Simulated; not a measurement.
## NbPd2: relaxation of cell and atoms with RPBE

NbPd2:

```
CELL_PARAMETERS angstrom
-1.41761 1.97229 4.22047
1.41761 -1.97229 4.22047
1.41761 1.97229 -4.22047
ATOMIC_POSITIONS crystal
Pd 0.33342 0.33342 0.00000
Pd 0.66658 0.66658 0.00000
Nb 0.00000 0.00000 0.00000
```

The cell comes from a database or a generator and needn't be the stable form of this composition.

```
Program             : unnamed code
Task                : relaxation of cell and atoms
Functional          : RPBE
Potentials or basis : built-in PAW
Cutoff              : 420 eV (not typed: the program's choice for these potentials)
k mesh              : 11 × 11 × 11
Occupations         : fermi-dirac, width 0.05 eV
Spin                : no spin polarisation
```

```
Relaxed volume                         : 16.23 Å³/atom
Relaxed cell                           : a = 4.918 Å, b = 4.918 Å, c = 4.918 Å, α = 146.03°, β = 132.34°, γ = 59.81°
Space group after relaxing (to 0.05 Å) : Immm (No. 71)
Energy gained by relaxing              : 8.9 meV/atom
Ionic steps                            : 6
Pressure after relaxing                : 0.0 GPa
Band gap on the k mesh                 : none (metal or under the smearing width)
```

Step by step:
```tsv
step	energy change (eV)	largest force (eV/Å)	volume (Å³)
1	0.0000	0.0656	47.20
2	-0.0257	0.0098	48.80
3	-0.0260	0.0007	48.67
4	-0.0261	0.0015	48.67
5	-0.0261	0.0018	48.68
6	-0.0266	0.0018	48.68
```

Final structure:
```
CELL_PARAMETERS angstrom
-1.43671 1.98699 4.26295
1.43671 -1.98699 4.26295
1.43671 1.98699 -4.26295
ATOMIC_POSITIONS crystal
Pd 0.33431 0.33431 0.00000
Pd 0.66569 0.66569 0.00000
Nb 0.00000 0.00000 0.00000
```

Levels at points of the mesh, in eV from the Fermi level:
```csv
k point,band 23,band 24,band 25,band 26,band 27,band 28
"(0.00, 0.00, 0.00)",-1.80,-1.30,-0.75,-0.18,2.15,2.93
```

Wall time 45 s on 2 threads of Arm Neoverse V2, on a shared host, peak memory 0.52 GiB.

Caveat: the plane-wave basis is chosen anew once the cell has moved, so the energies of steps on either side of that aren't comparable; the PAW data sets come from PBE, with cores solved anew for the run's functional, which leaves a small shift of forces and pressure.
